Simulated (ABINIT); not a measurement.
# HfN (Fm-3m) in ABINIT: notebook, part 2 of 2

ABINIT 10.8.3 (patched build). The steps go on from the part before.

## 3. Band structure, PBEsol

Contents of run.abi:

```
# Datasets: ground state, then fixed potential
ndtset 2

# Pseudopotentials
pp_dirpath "./"
pseudos "Hf.upf, N.upf"

# Structure
acell 3.1904657967 3.1904657967 3.1904657967 Angstrom
rprim
     0.0000000000     0.7071067812     0.7071067812
     0.7071067812     0.0000000000     0.7071067812
     0.7071067812     0.7071067812     0.0000000000
ntypat 2
znucl 72 7
natom 2
typat 1 2
xcart
     0.0000000000     0.0000000000     0.0000000000
     2.2560000000     2.2560000000     2.2560000000 Angstrom

# Plane-wave basis
ecut 1142.878222 eV

# Exchange and correlation
ixc -116133

# Bands and occupations
occopt 3
tsmear 0.00183747

# SCF cycle
nstep 100

# Output
iomode 3
prtwf 0
prteig 0
prtebands 0
prtden1 1

# Dataset 1
kptopt1 1
ngkpt1 10 10 10
nshiftk1 1
shiftk1 0.0 0.0 0.0
nband1 13
tolvrs1 1.0e-10

# Dataset 2: bands along G-X-W-K-G-L-U-W-L-K
iscf2 -2
getden2 1
nband2 19
nbdbuf2 4
tolwfr2 1.0e-11
kptopt2 -9
ndivsm2 6
prteig2 1
prtvol2 -3
kptbounds2
     0.0000000000     0.0000000000     0.0000000000
     0.5000000000     0.0000000000     0.5000000000
     0.5000000000     0.2500000000     0.7500000000
     0.3750000000     0.3750000000     0.7500000000
     0.0000000000     0.0000000000     0.0000000000
     0.5000000000     0.5000000000     0.5000000000
     0.6250000000     0.2500000000     0.6250000000
     0.5000000000     0.2500000000     0.7500000000
     0.5000000000     0.5000000000     0.5000000000
     0.3750000000     0.3750000000     0.7500000000
```

Potentials or basis: PseudoDojo NC SR PBEsol v0.4.1 standard.

Launch:

```sh
$ abinit run.abi > log 2>&1
```

Hardware: 1 thread of Arm Neoverse V1, shared host.

Results (log left out):

| Item | Value |
| --- | --- |
| Free energy | -1819.2893 eV |
| Pressure | -2.8 GPa |
| Band gap on the k mesh | none (metal or under the smearing width) |
| Valence electrons inside the program's atomic spheres | Hf 8.45; N 5.22 |

Levels at the corners of the path, in eV from the Fermi level:
| point | band 4 | band 5 | band 6 | band 7 | band 8 | band 9 | band 10 | band 11 | band 12 | band 13 |
| --- | --- | --- | --- | --- | --- | --- | --- | --- | --- | --- |
| Γ | -31.06 | -17.50 | -3.03 | -3.03 | -3.03 | -0.41 | -0.41 | -0.41 | 1.78 | 1.93 |
| X | -31.38 | -16.40 | -5.46 | -3.89 | -3.71 | -3.71 | 4.09 | 5.55 | 5.55 | 5.60 |
| W | -31.42 | -15.76 | -6.23 | -5.52 | -5.52 | 1.10 | 1.10 | 5.57 | 5.57 | 6.15 |
| K | -31.30 | -15.81 | -6.41 | -5.58 | -5.01 | -0.90 | 3.86 | 4.46 | 6.04 | 6.67 |
| Γ | -31.06 | -17.50 | -3.03 | -3.03 | -3.03 | -0.41 | -0.41 | -0.41 | 1.78 | 1.93 |
| L | -31.15 | -14.70 | -8.98 | -6.27 | -6.27 | 3.25 | 3.69 | 3.69 | 4.40 | 8.86 |
| U | -31.30 | -15.81 | -6.41 | -5.58 | -5.01 | -0.90 | 3.86 | 4.46 | 6.04 | 6.67 |
| W | -31.42 | -15.76 | -6.23 | -5.52 | -5.52 | 1.10 | 1.10 | 5.57 | 5.57 | 6.15 |
| L | -31.15 | -14.70 | -8.98 | -6.27 | -6.27 | 3.25 | 3.69 | 3.69 | 4.40 | 8.86 |
| K | -31.30 | -15.81 | -6.41 | -5.58 | -5.01 | -0.90 | 3.86 | 4.46 | 6.04 | 6.67 |

Caveat: spin-orbit coupling is left out, which moves the levels of the heavy elements.

## 4. Band structure, AM05, spin-orbit coupling, no magnetisation

Contents of run.abi:

```
ndtset 2

pp_dirpath "./"
pseudos "Hf.GGA_PBE-JTH.xml, N.GGA_PBE-JTH.xml"

acell 3*1.0 Angstrom
rprim
     0.0000000000     2.2560000000     2.2560000000
     2.2560000000     0.0000000000     2.2560000000
     2.2560000000     2.2560000000     0.0000000000
ntypat 2
znucl 72 7
natom 2
typat 1 2
xred
     0.0000000000     0.0000000000     0.0000000000
     0.5000000000     0.5000000000     0.5000000000

ecut 26.0
pawecutdg 48.0

ixc -120135

occopt 3
tsmear 0.00183747

nspinor 2
nspden 1
pawspnorb 1

nstep 100

iomode 3
prtwf 0
prteig 0
prtebands 0
prtden1 1
prtvha1 1
prtvclmb1 1
prtpot1 1

kptopt1 4
ngkpt1 10 10 10
nshiftk1 1
shiftk1 0.0 0.0 0.0
nband1 26
tolvrs1 1.0e-9

iscf2 -2
getden2 1
nband2 38
nbdbuf2 8
tolwfr2 1.0e-11
kptopt2 -9
ndivsm2 6
prteig2 1
prtvol2 -3
kptbounds2
     0.0000000000     0.0000000000     0.0000000000
     0.5000000000     0.0000000000     0.5000000000
     0.5000000000     0.2500000000     0.7500000000
     0.3750000000     0.3750000000     0.7500000000
     0.0000000000     0.0000000000     0.0000000000
     0.5000000000     0.5000000000     0.5000000000
     0.6250000000     0.2500000000     0.6250000000
     0.5000000000     0.2500000000     0.7500000000
     0.5000000000     0.5000000000     0.5000000000
     0.3750000000     0.3750000000     0.7500000000
```

Potentials or basis: JTH PAW PBE v2.0.

Launch:

```sh
$ abinit run.abi > log 2>&1
```

Hardware: 1 thread of Arm Neoverse V1, shared host.

It converged, with:

| Quantity | Value |
| --- | --- |
| Free energy | -1638.8370 eV |
| Pressure | -4.2 GPa |
| Band gap on the k mesh | none (metal or under the smearing width) |
| Valence electrons inside the program's atomic spheres | Hf 9.70; N 2.55 |

Levels at the corners of the path, in eV from the Fermi level:
```tsv
point	band 13	band 14	band 15	band 16	band 17	band 18	band 19	band 20
Γ	-2.94	-2.94	-2.94	-2.94	-0.52	-0.52	-0.52	-0.52
X	-3.91	-3.91	-3.77	-3.77	-3.48	-3.48	4.06	4.06
W	-5.76	-5.76	-5.20	-5.20	1.03	1.03	1.16	1.16
K	-5.53	-5.53	-4.91	-4.91	-0.90	-0.90	3.83	3.83
Γ	-2.94	-2.94	-2.94	-2.94	-0.52	-0.52	-0.52	-0.52
L	-6.25	-6.25	-6.19	-6.19	3.22	3.22	3.61	3.61
U	-5.53	-5.53	-4.91	-4.91	-0.90	-0.90	3.83	3.83
W	-5.76	-5.76	-5.20	-5.20	1.03	1.03	1.16	1.16
L	-6.25	-6.25	-6.19	-6.19	3.22	3.22	3.61	3.61
K	-5.53	-5.53	-4.91	-4.91	-0.90	-0.90	3.83	3.83
```

Caveat: the PAW data sets were made with another functional, which shifts forces and pressure a little.

## 5. Band structure, LDA

Contents of run.abi:

```
# Datasets: ground state, then fixed potential
ndtset 2

# Pseudopotentials
pp_dirpath "./"
pseudos "Hf_sc.hgh, N.hgh"

# Structure
acell 6.0291065658 6.0291065658 6.0291065658
rprim
     0.0000000000     0.7071067812     0.7071067812
     0.7071067812     0.0000000000     0.7071067812
     0.7071067812     0.7071067812     0.0000000000
ntypat 2
znucl 72 7
natom 2
typat 1 2
xred
     0.0000000000     0.0000000000     0.0000000000
     0.5000000000     0.5000000000     0.5000000000

# Plane-wave basis
ecut 1523.837630 eV

# Exchange and correlation
ixc 7

# Bands and occupations
occopt 3
tsmear 0.00183747

# SCF cycle
nstep 100

# Output
iomode 3
prtwf 0
prteig 0
prtebands 0
enunit 1
prtden1 1
prtvha1 1
prtvclmb1 1
prtpot1 1
prtelf1 1

# Dataset 1
kptopt1 1
ngkpt1 10 10 10
nshiftk1 1
shiftk1 0.0 0.0 0.0
nband1 13
tolvrs1 1.0e-10

# Dataset 2: bands along G-X-W-K-G-L-U-W-L-K
iscf2 -2
getden2 1
nband2 19
nbdbuf2 4
tolwfr2 1.0e-11
kptopt2 -9
ndivsm2 5
prteig2 1
prtvol2 -3
kptbounds2
     0.0000000000     0.0000000000     0.0000000000
     0.5000000000     0.0000000000     0.5000000000
     0.5000000000     0.2500000000     0.7500000000
     0.3750000000     0.3750000000     0.7500000000
     0.0000000000     0.0000000000     0.0000000000
     0.5000000000     0.5000000000     0.5000000000
     0.6250000000     0.2500000000     0.6250000000
     0.5000000000     0.2500000000     0.7500000000
     0.5000000000     0.5000000000     0.5000000000
     0.3750000000     0.3750000000     0.7500000000
```

Potentials or basis: HGH LDA semicore.

Launch:

```sh
$ abinit run.abi > log 2>&1
```

The run converged. Its results:

```
Free energy                                           : -1639.4315 eV
Band gap on the k mesh                                : none (metal or under the smearing width)
Valence electrons inside the program's atomic spheres : Hf 8.49; N 5.23
```

Levels at the corners of the path, in eV from the Fermi level:
| point | band 5 | band 6 | band 7 | band 8 | band 9 | band 10 | band 11 | band 12 |
| --- | --- | --- | --- | --- | --- | --- | --- | --- |
| Γ | -17.37 | -3.04 | -3.04 | -3.04 | -0.41 | -0.41 | -0.41 | 1.91 |
| X | -16.22 | -5.45 | -3.85 | -3.72 | -3.72 | 4.08 | 5.59 | 5.59 |
| W | -15.59 | -6.21 | -5.51 | -5.51 | 1.10 | 1.10 | 5.60 | 5.64 |
| K | -15.64 | -6.38 | -5.57 | -4.99 | -0.89 | 3.88 | 4.47 | 6.12 |
| Γ | -17.37 | -3.04 | -3.04 | -3.04 | -0.41 | -0.41 | -0.41 | 1.91 |
| L | -14.57 | -8.94 | -6.22 | -6.22 | 3.28 | 3.70 | 3.70 | 4.43 |
| U | -15.64 | -6.38 | -5.57 | -4.99 | -0.89 | 3.88 | 4.47 | 6.12 |
| W | -15.59 | -6.21 | -5.51 | -5.51 | 1.10 | 1.10 | 5.60 | 5.64 |
| L | -14.57 | -8.94 | -6.22 | -6.22 | 3.28 | 3.70 | 3.70 | 4.43 |
| K | -15.64 | -6.38 | -5.57 | -4.99 | -0.89 | 3.88 | 4.47 | 6.12 |

Caveat: the cutoff is too short for stress, so the log's stress isn't used; spin-orbit coupling is left out, which moves the levels of the heavy elements; HGH potentials are hard and often keep d shells in the core, so these values are rough.

## 6. The runs side by side

| task | level | potentials or basis | spin | cutoff (eV) | fine-grid cutoff | gap on the mesh (eV) | pressure (GPa) |
| --- | --- | --- | --- | --- | --- | --- | --- |
| equation of state | BP86+D3 | JTH PAW PBE v2.0 | off | 707 | 1306.15 eV | - | - |
| band structure | PBEsol | PseudoDojo NC SR PBEsol v0.4.1 standard | off | 1143 | - | none | -2.8 |
| band structure | AM05 | JTH PAW PBE v2.0 | SOC, no magnetisation | 707 | 1306.15 eV | none | -4.2 |

Alike in all rows: cell as given; k mesh 10 × 10 × 10; smearing fermi-dirac 0.05 eV.

Caveats: the PAW data sets were made with another functional, which shifts forces and pressure a little (some runs); pressures at fixed basis lie under the slope of the energies (some runs); spin-orbit coupling is left out, which moves the levels of the heavy elements (some runs).

Absolute energies hang on the potentials; compare differences alone.
